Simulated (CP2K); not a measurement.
# MnS (Fm-3m) in CP2K: notebook

Runs on MnS. Level: LDA. Tasks: single point, equation of state.

Everything below comes from runs of CP2K 2026.2. Logs are shortened: lines on timing, memory, paths and dates and some standing lists are left out, and cuts for length are marked.

## (1) The crystal as given

Symmetry: Fm-3m, No. 225, cubic system. Conventional cell: a = 5.209 Å, b = 5.209 Å, c = 5.209 Å, α = 90.00°, β = 90.00°, γ = 90.00°. Mn (site symmetry m-3m) has 6 S at 2.60 Å as nearest neighbours. S (site symmetry m-3m) is surrounded by 6 Mn at 2.60 Å.

## (2) Single point, LDA, collinear spin, ferromagnetic start, 17.67 Å³/atom

mns_eos.inp reads:

```
&GLOBAL
  PROJECT mns_eos
  RUN_TYPE ENERGY_FORCE
  PRINT_LEVEL LOW
&END GLOBAL
&FORCE_EVAL
  METHOD QS
  STRESS_TENSOR ANALYTICAL
  &DFT
    BASIS_SET_FILE_NAME BASIS_MOLOPT_UCL
    BASIS_SET_FILE_NAME BASIS_MOLOPT_UZH
    POTENTIAL_FILE_NAME GTH_POTENTIALS
    UKS T
    MULTIPLICITY 6
    &MGRID
      CUTOFF 500
      REL_CUTOFF 60
      NGRIDS 4
    &END MGRID
    &QS
      METHOD GPW
      EPS_DEFAULT 1.0E-9
    &END QS
    &KPOINTS
      SCHEME MONKHORST-PACK 9 9 9
      GAMMA_CENTERED T
      SYMMETRY T
      SYMMETRY_BACKEND SPGLIB
    &END KPOINTS
    &SCF
      SCF_GUESS ATOMIC
      EPS_SCF 1.0E-6
      MAX_SCF 150
      ADDED_MOS 13 18
      CHOLESKY OFF
      EPS_EIGVAL 1.0E-7
      &DIAGONALIZATION ON
        ALGORITHM STANDARD
      &END DIAGONALIZATION
      &MIXING ON
        METHOD PULAY_MIXING
        ALPHA 0.4
        BETA 1.5
        NBUFFER 6
      &END MIXING
      &SMEAR ON
        METHOD FERMI_DIRAC
        ELECTRONIC_TEMPERATURE [K] 300.557
      &END SMEAR
    &END SCF
    &XC
      &XC_FUNCTIONAL
        &LDA_X
        &END LDA_X
        &LDA_C_PW
        &END LDA_C_PW
      &END XC_FUNCTIONAL
    &END XC
    &PRINT
      &KPOINTS ON
      &END KPOINTS
      &MULLIKEN ON
      &END MULLIKEN
      &MO ON
        ENERGIES T
        OCCUPATION_NUMBERS T
        &EACH
          QS_SCF 0
        &END EACH
        ADD_LAST NUMERIC
      &END MO
    &END PRINT
  &END DFT
  &SUBSYS
    &CELL
      ABC 3.6833192232 3.6833192232 3.6833192232
      ALPHA_BETA_GAMMA 60.0000000000 59.9999999999 59.9999999997
      PERIODIC XYZ
    &END CELL
    &COORD
      SCALED
      Mn  0.0000000000 0.0000000000 0.0000000000
      S   0.5000000000 0.5000000000 0.5000000000
    &END COORD
    &KIND Mn
      BASIS_SET TZVP-MOLOPT-SR-GTH-q15
      POTENTIAL GTH-PADE-q15
      MAGNETIZATION 4.0
    &END KIND
    &KIND S
      BASIS_SET TZVP-MOLOPT-PBE-GTH-q6
      POTENTIAL GTH-PADE-q6
    &END KIND
    &PRINT
      &ATOMIC_COORDINATES ON
      &END ATOMIC_COORDINATES
      &CELL ON
      &END CELL
      &SYMMETRY ON
      &END SYMMETRY
    &END PRINT
  &END SUBSYS
  &PRINT
    &FORCES ON
    &END FORCES
    &STRESS_TENSOR ON
    &END STRESS_TENSOR
  &END PRINT
&END FORCE_EVAL
```

Potentials or basis: GTH_POTENTIALS Mn GTH-PADE-q15, S GTH-PADE-q6; TZVP-MOLOPT-SR-GTH, TZVP-MOLOPT-PBE-GTH basis.

Run with:

```console
OMP_NUM_THREADS=1 cp2k.psmp -i mns_eos.inp -o mns_eos.out
```

mns_eos.out:

```text

 CP2K| version string:                                       CP2K version 2026.2
 CP2K| Input file name                                               mns_eos.inp

 GLOBAL| Force Environment number                                              1
 GLOBAL| Basis set file name                                    BASIS_MOLOPT_UCL
 GLOBAL| Potential file name                                      GTH_POTENTIALS
 GLOBAL| MM Potential file name                                     MM_POTENTIAL
 GLOBAL| Coordinate file name                                      __STD_INPUT__
 GLOBAL| Method name                                                        CP2K
 GLOBAL| Project name                                                    mns_eos
 GLOBAL| Run type                                                   ENERGY_FORCE
 GLOBAL| FFT library                                                       FFTW3
 GLOBAL| Diagonalization library                                       ScaLAPACK
 GLOBAL| Cholesky decomposition library                                ScaLAPACK
 GLOBAL| DGEMM library                                                      BLAS
 GLOBAL| Direct generalized diagonalization requested                          F
 GLOBAL| Matrix multiplication library                                 ScaLAPACK
 GLOBAL| Global print level                                                  LOW
 GLOBAL| Total number of message passing processes                             1
 GLOBAL| Number of threads for this process                                    1
 GLOBAL| CPU model name                          AMD EPYC 9R45 96-Core Processor

 CELL| Volume [angstrom^3]:                                            35.334836
 CELL| Vector a [angstrom]:       3.683     0.000     0.000   |a| =     3.683319
 CELL| Vector b [angstrom]:       1.842     3.190     0.000   |b| =     3.683319
 CELL| Vector c [angstrom]:       1.842     1.063     3.007   |c| =     3.683319
 CELL| Angle (b,c), alpha [degree]:                                    60.000000
 CELL| Angle (a,c), beta  [degree]:                                    60.000000
 CELL| Angle (a,b), gamma [degree]:                                    60.000000
 CELL| Numerically orthorhombic:                                              NO
 CELL| Periodicity                                                           XYZ

 CELL_REF| Volume [angstrom^3]:                                        35.334836
 CELL_REF| Vector a [angstrom     3.683     0.000     0.000   |a| =     3.683319
 CELL_REF| Vector b [angstrom     1.842     3.190     0.000   |b| =     3.683319
 CELL_REF| Vector c [angstrom     1.842     1.063     3.007   |c| =     3.683319
 CELL_REF| Angle (b,c), alpha [degree]:                                60.000000
 CELL_REF| Angle (a,c), beta  [degree]:                                60.000000
 CELL_REF| Angle (a,b), gamma [degree]:                                60.000000
 CELL_REF| Numerically orthorhombic:                                          NO
 CELL_REF| Periodicity                                                       XYZ

 GENERATE|  Preliminary Number of Bonds generated:                             0
 GENERATE|  Achieved consistency in connectivity generation.

 *******************************************************************************
 *******************************************************************************
 **            Copyright (C) by CP2K developers group (2000-2026)             **
 *******************************************************************************

 TOTAL NUMBERS AND MAXIMUM NUMBERS

  Total number of            - Atomic kinds:                                   2
                             - Atoms:                                          2
                             - Shell sets:                                     2
                             - Shells:                                        18
                             - Primitive Cartesian functions:                 10
[... 35 lines left out ...]
     8 Pulay/Diag. 0.40E+00    2.2     0.00029002      -114.3203331488  4.65E-03
     9 Pulay/Diag. 0.40E+00    2.2     0.00008552      -114.3202560465  7.71E-05
    10 Pulay/Diag. 0.40E+00    2.2     0.00002375      -114.3223844935 -2.13E-03
    11 Pulay/Diag. 0.40E+00    2.2     0.00002470      -114.3226759411 -2.91E-04
    12 Pulay/Diag. 0.40E+00    2.2     0.00000267      -114.3220246458  6.51E-04
    13 Pulay/Diag. 0.40E+00    2.2     0.00000350      -114.3220908155 -6.62E-05
    14 Pulay/Diag. 0.40E+00    2.2     0.00000044      -114.3221812430 -9.04E-05

  *** SCF run converged in    14 steps ***

  Electronic density on regular grids:        -20.9999999122        0.0000000878
  Core density on regular grids:               20.9999999899       -0.0000000101
  Total charge density on r-space grids:        0.0000000778
  Total charge density g-space grids:           0.0000000778

  Overlap energy of the core charge distribution:               0.00000000000000
  Self energy of the core charge distribution:               -198.07360330424169
  Core Hamiltonian energy:                                     53.72086673818955
  Hartree energy:                                              43.75158888269875
  Exchange-correlation energy:                                -13.72096768696427
  Electronic entropic energy:                                  -0.00006587245262
  Fermi energy:                                                 0.28757298475835

  Total energy:                                              -114.32218124300631
  Total energy (extrapolated to T->0):                       -114.32214830678001

 MO| ALPHA EIGENVALUES AND OCCUPATION NUMBERS FOR K POINT 1
 MO|
 MO|  Index      Eigenvalue [a.u.]        Eigenvalue [eV]             Occupation
 MO|      1              -2.720952             -74.040864               1.000000
 MO|      2              -1.553068             -42.261142               1.000000
 MO|      3              -1.552997             -42.259196               1.000000
 MO|      4              -1.552997             -42.259194               1.000000
 MO|      5              -0.198625              -5.404867               1.000000
 MO|      6               0.030486               0.829571               1.000000
[... 445 lines left out ...]
 MO|     25               1.212854              33.003433               0.000000
 MO|     26               1.261366              34.323515               0.000000
 MO| Sum:                                                               8.001312
 MO| E(Fermi):            0.287573 a.u.          7.825259 eV
 MO| Band gap:            0.124650 a.u.          3.391899 eV

 [... the levels of further k-points ...]

  Integrated spin density:                                          4.7216205711
  Integrated absolute spin density:                                 4.7216205711

 !-----------------------------------------------------------------------------!
                     Mulliken Population Analysis

 #  Atom  Element  Kind  Atomic population (alpha,beta) Net charge  Spin moment
       1     Mn       1         9.690331     5.084676     0.224993     4.605656
       2     S        2         3.170479     3.054514    -0.224993     0.115965
 # Total charge and spin       12.860810     8.139190    -0.000000     4.721621

 !-----------------------------------------------------------------------------!

 ENERGY| Total FORCE_EVAL ( QS ) energy [hartree]           -114.322176953713807

 FORCES| Atomic forces [hartree/bohr]
 FORCES|   Atom     x               y               z               |f|
 FORCES|      1  1.65537947E-14 -3.25474334E-15 -7.31970366E-15   1.83902021E-14
 FORCES|      2  1.25553197E-15 -1.83450173E-16 -6.23719624E-15   6.36495338E-15
 FORCES| Sum     1.78093267E-14 -3.43819352E-15 -1.35568999E-14
 FORCES| Total atomic force                                       2.26447086E-14

 STRESS| Analytical stress tensor [bar]
 STRESS|                        x                   y                   z
 STRESS|      x       -1.02226822174E+05  -2.30630923027E-03  -4.51614531714E-03
 STRESS|      y       -2.30630923027E-03  -1.02226734306E+05   3.45069111266E-02
 STRESS|      z       -4.51614531714E-03   3.45069111266E-02  -1.02227493997E+05
 STRESS| 1/3 Trace                                            -1.02227016826E+05
 STRESS| Determinant                                          -1.06830943106E+15

 STRESS| Eigenvectors and eigenvalues of the analytical stress tensor [bar]
 STRESS|                        1                   2                   3
 STRESS| Eigenvalues  -1.02227495590E+05  -1.02226822216E+05  -1.02226732672E+05
 STRESS|      x           0.006544301997      0.999585842950     -0.028023466684
 STRESS|      y          -0.045260001829      0.028291432783      0.998574547575
 STRESS|      z           0.998953804911     -0.005266631253      0.045426404760
```

Run time: 36 s. Hardware: 1 thread of AMD EPYC 9R45 (Zen 5), shared host; peak memory 0.37 GiB.

What came out:

```
Free energy      : -3110.8646 eV
Pressure         : -10.2 GPa
Net moment       : 4.72 μB per cell
Absolute moment  : 4.72 μB per cell
Site moments     : Mn +4.61; S +0.12 μB
Mulliken charges : Mn +0.22; S -0.22 e
```

Caveat: Mulliken charges move with the basis; the basis of atomic orbitals isn't converged, which shifts pressures, moduli and gaps; a cell with one magnetic atom can't hold antiferromagnetic order, which such compounds often take.

## (3) Single point, LDA, collinear spin, ferromagnetic start, 17.31 Å³/atom (volume scaled by 0.98)

mns_eos.inp: that of step 2 with these lines changed.

```diff
@@ -14,2 +14,3 @@
     MULTIPLICITY 6
+    WFN_RESTART_FILE_NAME previous-RESTART.kp
     &MGRID
@@ -30,3 +31,3 @@
     &SCF
-      SCF_GUESS ATOMIC
+      SCF_GUESS RESTART
       EPS_SCF 1.0E-6
@@ -75,4 +76,4 @@
     &CELL
-      ABC 3.6833192232 3.6833192232 3.6833192232
-      ALPHA_BETA_GAMMA 60.0000000000 59.9999999999 59.9999999997
+      ABC 3.6585982151 3.6585982151 3.6585982151
+      ALPHA_BETA_GAMMA 59.9999999999 60.0000000006 60.0000000005
       PERIODIC XYZ
```

Potentials or basis: GTH_POTENTIALS Mn GTH-PADE-q15, S GTH-PADE-q6; TZVP-MOLOPT-SR-GTH, TZVP-MOLOPT-PBE-GTH basis.

Run with:

```console
OMP_NUM_THREADS=1 cp2k.psmp -i mns_eos.inp -o mns_eos.out
```

It took 47 s on 1 thread of AMD EPYC 9R45 (Zen 5), shared host; peak memory 0.38 GiB.

The run converged. Its results:

| Property | Result |
| --- | --- |
| Free energy | -3110.9078 eV |
| Pressure | -9.4 GPa |
| Net moment | 4.68 μB per cell |
| Absolute moment | 4.68 μB per cell |
| Site moments | Mn +4.57; S +0.11 μB |
| Mulliken charges | Mn +0.20; S -0.20 e |

Caveat: Mulliken charges move with the basis; the basis of atomic orbitals isn't converged, which shifts pressures, moduli and gaps; a cell with one magnetic atom can't hold antiferromagnetic order, which such compounds often take.

## (4) Single point, LDA, collinear spin, ferromagnetic start, 18.02 Å³/atom (volume scaled by 1.02)

mns_eos.inp: that of step 3 with these lines changed.

```diff
@@ -76,4 +76,4 @@
     &CELL
-      ABC 3.6585982151 3.6585982151 3.6585982151
-      ALPHA_BETA_GAMMA 59.9999999999 60.0000000006 60.0000000005
+      ABC 3.7077127766 3.7077127766 3.7077127766
+      ALPHA_BETA_GAMMA 60.0000000007 60.0000000003 60.0000000002
       PERIODIC XYZ
```

Run with:

```console
OMP_NUM_THREADS=1 cp2k.psmp -i mns_eos.inp -o mns_eos.out
```

Run time: 29 s. Hardware: 1 thread of AMD EPYC 9R45 (Zen 5), shared host; peak memory 0.37 GiB.

The run converged. Its results:

| Property | Result |
| --- | --- |
| Free energy | -3110.8180 eV |
| Pressure | -10.9 GPa |
| Net moment | 4.77 μB per cell |
| Absolute moment | 4.77 μB per cell |
| Site moments | Mn +4.65; S +0.12 μB |
| Mulliken charges | Mn +0.25; S -0.25 e |

Caveat: Mulliken charges move with the basis; the basis of atomic orbitals isn't converged, which shifts pressures, moduli and gaps; a cell with one magnetic atom can't hold antiferromagnetic order, which such compounds often take.

## (5) Single point, LDA, collinear spin, ferromagnetic start, 16.96 Å³/atom (volume scaled by 0.96)

mns_eos.inp: that of step 4 with these lines changed.

```diff
@@ -76,4 +76,4 @@
     &CELL
-      ABC 3.7077127766 3.7077127766 3.7077127766
-      ALPHA_BETA_GAMMA 60.0000000007 60.0000000003 60.0000000002
+      ABC 3.6335385367 3.6335385367 3.6335385367
+      ALPHA_BETA_GAMMA 60.0000000001 59.9999999993 59.9999999992
       PERIODIC XYZ
```

Run with:

```console
OMP_NUM_THREADS=1 cp2k.psmp -i mns_eos.inp -o mns_eos.out
```

Run time: 41 s. Hardware: 1 thread of AMD EPYC 9R45 (Zen 5), shared host; peak memory 0.38 GiB.

It converged, with:

```yaml
Free_energy: -3110.9473 eV
Pressure: -8.5 GPa
Net_moment: 4.64 μB per cell
Absolute_moment: 4.64 μB per cell
Site_moments: Mn +4.53; S +0.11 μB
Mulliken_charges: Mn +0.17; S -0.17 e
```

Caveat: Mulliken charges move with the basis; the basis of atomic orbitals isn't converged, which shifts pressures, moduli and gaps; a cell with one magnetic atom can't hold antiferromagnetic order, which such compounds often take.

## (6) Single point, LDA, collinear spin, ferromagnetic start, 18.37 Å³/atom (volume scaled by 1.04)

mns_eos.inp: that of step 5 with these lines changed.

```diff
@@ -76,4 +76,4 @@
     &CELL
-      ABC 3.6335385367 3.6335385367 3.6335385367
-      ALPHA_BETA_GAMMA 60.0000000001 59.9999999993 59.9999999992
+      ABC 3.7317895083 3.7317895082 3.7317895082
+      ALPHA_BETA_GAMMA 59.9999999996 60.0000000002 60.0000000002
       PERIODIC XYZ
```

Potentials or basis: GTH_POTENTIALS Mn GTH-PADE-q15, S GTH-PADE-q6; TZVP-MOLOPT-SR-GTH, TZVP-MOLOPT-PBE-GTH basis.

Run with:

```console
OMP_NUM_THREADS=1 cp2k.psmp -i mns_eos.inp -o mns_eos.out
```

Wall time 42 s (1 thread of AMD EPYC 9R45 (Zen 5), shared host); peak memory 0.38 GiB.

It converged, with:

```yaml
Free_energy: -3110.7686 eV
Pressure: -11.6 GPa
Net_moment: 4.80 μB per cell
Absolute_moment: 4.80 μB per cell
Site_moments: Mn +4.68; S +0.12 μB
Mulliken_charges: Mn +0.27; S -0.27 e
```

Caveat: Mulliken charges move with the basis; the basis of atomic orbitals isn't converged, which shifts pressures, moduli and gaps; a cell with one magnetic atom can't hold antiferromagnetic order, which such compounds often take.

## (7) Single point, LDA, collinear spin, ferromagnetic start, 16.61 Å³/atom (volume scaled by 0.94)

mns_eos.inp: that of step 6 with these lines changed.

```diff
@@ -76,4 +76,4 @@
     &CELL
-      ABC 3.7317895083 3.7317895082 3.7317895082
-      ALPHA_BETA_GAMMA 59.9999999996 60.0000000002 60.0000000002
+      ABC 3.6081283450 3.6081283450 3.6081283450
+      ALPHA_BETA_GAMMA 60.0000000001 59.9999999996 60.0000000001
       PERIODIC XYZ
```

Run with:

```console
OMP_NUM_THREADS=1 cp2k.psmp -i mns_eos.inp -o mns_eos.out
```

It took 37 s on 1 thread of AMD EPYC 9R45 (Zen 5), shared host; peak memory 0.38 GiB.

Results (log left out):

* Free energy: -3110.9828 eV
* Pressure: -7.7 GPa
* Net moment: 4.57 μB per cell
* Absolute moment: 4.57 μB per cell
* Site moments: Mn +4.47; S +0.10 μB
* Mulliken charges: Mn +0.14; S -0.14 e

Caveat: Mulliken charges move with the basis; the basis of atomic orbitals isn't converged, which shifts pressures, moduli and gaps; a cell with one magnetic atom can't hold antiferromagnetic order, which such compounds often take.

## (8) Single point, LDA, collinear spin, ferromagnetic start, 18.73 Å³/atom (volume scaled by 1.06)

mns_eos.inp: that of step 7 with these lines changed.

```diff
@@ -76,4 +76,4 @@
     &CELL
-      ABC 3.6081283450 3.6081283450 3.6081283450
-      ALPHA_BETA_GAMMA 60.0000000001 59.9999999996 60.0000000001
+      ABC 3.7555595090 3.7555595090 3.7555595090
+      ALPHA_BETA_GAMMA 60.0000000007 60.0000000001 59.9999999999
       PERIODIC XYZ
```

Run with:

```console
OMP_NUM_THREADS=1 cp2k.psmp -i mns_eos.inp -o mns_eos.out
```

It took 51 s on 1 thread of AMD EPYC 9R45 (Zen 5), shared host; peak memory 0.37 GiB.

The run converged. Its results:

```
Free energy      : -3110.7163 eV
Pressure         : -12.1 GPa
Net moment       : 4.84 μB per cell
Absolute moment  : 4.84 μB per cell
Site moments     : Mn +4.71; S +0.13 μB
Mulliken charges : Mn +0.29; S -0.29 e
```

Caveat: Mulliken charges move with the basis; the basis of atomic orbitals isn't converged, which shifts pressures, moduli and gaps; a cell with one magnetic atom can't hold antiferromagnetic order, which such compounds often take.

## (9) Equation of state, LDA, collinear spin, ferromagnetic start

Potentials or basis: GTH_POTENTIALS Mn GTH-PADE-q15, S GTH-PADE-q6; TZVP-MOLOPT-SR-GTH, TZVP-MOLOPT-PBE-GTH basis.

No new run: the results of the series are fitted here.

What came out:

| Item | Value |
| --- | --- |
| Equilibrium volume | outside the volumes run |

Energy against volume, from the lowest point:
```tsv
volume (Å³/atom)	energy (meV/atom)
16.607	0.00
16.961	17.79
17.314	37.50
17.667	59.10
18.021	82.41
18.374	107.13
18.727	133.26
```

Caveat: the basis of atomic orbitals isn't converged, which shifts pressures, moduli and gaps.

## (10) For comparison

An earlier run on the cell as given: functional PBEsol; potentials or basis GTH_POTENTIALS Mn GTH-PBE-q15; POTENTIAL_UZH S GTH-PBE-q6; TZVP-MOLOPT-SR-GTH, TZVP-MOLOPT-PBE-GTH basis; density cutoff 6803 eV; k mesh 9 × 9 × 9; occupations fermi-dirac, width 0.05 eV; collinear spin, ferromagnetic start; starting moments [4.0, 0.0] μB.

* Pressure: -5.8 GPa
* Net moment: 4.77 μB per cell
* Absolute moment: 4.77 μB per cell
* Site moments: Mn +4.72; S +0.05 μB
* Mulliken charges: Mn +0.42; S -0.42 e
* Hirshfeld charges: Mn +0.14; S -0.14 e
